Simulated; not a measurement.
**CaAl₂SiO₆: O-17 NMR of the central transition**

Cell: a computed structure from the Materials Project (it need not be an observed phase), atoms as given.

Space group Cc (No. 9); a = 9.7516, b = 8.7187, c = 5.3247 Å, β = 106.03°.

| site | Wyckoff | site symmetry | x | y | z |
| --- | --- | --- | --- | --- | --- |
| Ca | 4a | 1 | 0.4900 | 0.1866 | 0.2409 |
| Al3 | 4a | 1 | 0.2888 | 0.9017 | 0.2085 |
| Al5 | 4a | 1 | 0.5008 | 0.5903 | 0.2613 |
| Si | 4a | 1 | 0.7147 | 0.9041 | 0.2837 |
| O9 | 4a | 1 | 0.0985 | 0.9266 | 0.1229 |
| O10 | 4a | 1 | 0.3658 | 0.7237 | 0.3201 |
| O11 | 4a | 1 | 0.3646 | 0.9748 | 0.9724 |
| O12 | 4a | 1 | 0.8895 | 0.9104 | 0.3750 |
| O13 | 4a | 1 | 0.6327 | 0.7431 | 0.2025 |
| O14 | 4a | 1 | 0.6546 | 0.9886 | 0.5130 |

One atom of each set is listed; the run and its k-mesh use a cell of 20 atoms with edges of 6.54, 6.54, 5.32 Å.

Level of theory: DFT, r2SCAN, plane waves and PAW, scalar-relativistic, 500 eV cutoff, Γ-centred 4×4×5 k-points, Fermi–Dirac smearing 0.02 eV.

O-17 has I = 5/2 and Q = -25.58 mb (Pyykkö 2018); at 14.1 T its Larmor frequency is ν₀ = 81.4 MHz. Only the quadrupole interaction is simulated: positions count from each site's isotropic chemical shift, and J coupling is left out, as are shift anisotropy and dipolar coupling, which fast spinning averages.

Q: What does the O-17 spectrum (fast magic-angle spinning) show for each site?

A: 

| site | first shell | C_Q (MHz) | η | P_Q (MHz) | δ_QIS (ppm) | breadth (kHz) |
| --- | --- | --- | --- | --- | --- | --- |
| O9 | 3 Al at 1.80–1.97 Å; also 1 Ca at 2.50 Å | 2.41 | 0.44 | 2.49 | -5.61 | 1.06 |
| O10 | 2 Al at 1.76–1.85 Å, angle 139°; also 1 Ca at 2.37 Å, 1 Si at 3.04 Å | -2.87 | 0.21 | 2.89 | -7.55 | 1.39 |
| O11 | 2 Al at 1.74–1.76 Å, angle 129°; also 2 Ca at 2.41–2.45 Å | -1.20 | 0.83 | 1.33 | -1.61 | 0.295 |
| O12 | 1 Si at 1.64 Å, 2 Al at 2.04–2.09 Å; also 1 Ca at 2.38 Å | -3.61 | 0.55 | 3.78 | -12.9 | 2.45 |
| O13 | 1 Si at 1.61 Å, 1 Al at 1.94 Å, angle 149°; also 1 Ca at 2.54 Å, 1 Al at 2.98 Å | -4.53 | 0.24 | 4.57 | -18.9 | 3.50 |
| O14 | 2 Si at 1.66–1.68 Å, angle 140°; also 2 Ca at 2.52–2.73 Å, 1 Al at 3.34 Å | -5.55 | 0.17 | 5.58 | -28.1 | 5.14 |

δ_QIS = −(ν_Q²/30ν₀²)[I(I+1) − 3/4](1 + η²/3) × 10⁶ ppm with ν_Q = 3|C_Q|/[2I(2I−1)]; it falls as 1/B₀² in ppm, and the breadth as 1/B₀ in kHz.

At O13 and O14 V_zz runs parallel to the line that joins its two neighbours (within 10°) in each case. At O9 V_zz stands upright on the plane through its three neighbours (within 12°). At O12 V_zz points along its shortest bond, to Si (within 12°).

At this cell the r2SCAN pressure is -6 GPa, so with r2SCAN the cell would shrink if it were relaxed. The entry's cell may itself be off. The largest force is 0.4 eV/Å, so the atoms aren't at the calculated equilibrium and relaxing them would move these values.

Hardware: 1 thread of Intel Xeon Platinum 8259CL CPU @ 2.50GHz (Skylake/Cascade Lake) (x86_64; 4 cores open to the job, memory cap 2.5 GiB, no GPU), a shared host with a load of 0.5 a core. Wall time 1.7 min, CPU time 1.7 min, peak memory 1 GiB.
